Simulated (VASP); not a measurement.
Here is a VASP 6.6.1 calculation.

The input INCAR:

```
PREC = Accurate
ENCUT = 550
EDIFF = 1E-7
ISMEAR = 0
SIGMA = 0.02
LREAL = False
LASPH = True
NELM = 100
ALGO = Fast
ISIF = 2
LWAVE = False
LCHARG = True
ISPIN = 2
MAGMOM = 0.6 4
LORBIT = 11
LMAXMIX = 4
GGA = PE
LELF = True
LVHAR = True
NBANDS = 19
```

File KPOINTS:

```
Automatic mesh
0
Gamma
  9 9 9
```

File POSCAR:

```
MnRh
1.0
    3.0440000000      0.0000000000      0.0000000000
    0.0000000000      3.0440000000      0.0000000000
    0.0000000000      0.0000000000      3.0440000000
Rh Mn
1 1
Cartesian
    1.5220000000      1.5220000000      1.5220000000
    0.0000000000      0.0000000000      0.0000000000
```

Potentials or basis: VASP PAW PBE potentials, release 64 (Rh_GW, Mn_GW).

Run with:

```sh
$ cat potpaw_PBE.64/Rh_GW/POTCAR potpaw_PBE.64/Mn_GW/POTCAR > POTCAR
$ mpirun -np 1 vasp_std > vasp.out
```

Problem. Predict the net moment.

Solution. 4.10 μB per cell.

Problem. Estimate the band gap on the k mesh.

Solution. None (metal or under the smearing width).

Problem. Predict the pressure.

Solution. -2.8 GPa.

The PBE single point behind this (2 atoms in its input) took 31 s (wall time) on one MPI rank of Intel Xeon Platinum 8488C (Sapphire Rapids). The host was shared with other jobs, which can slow a run.
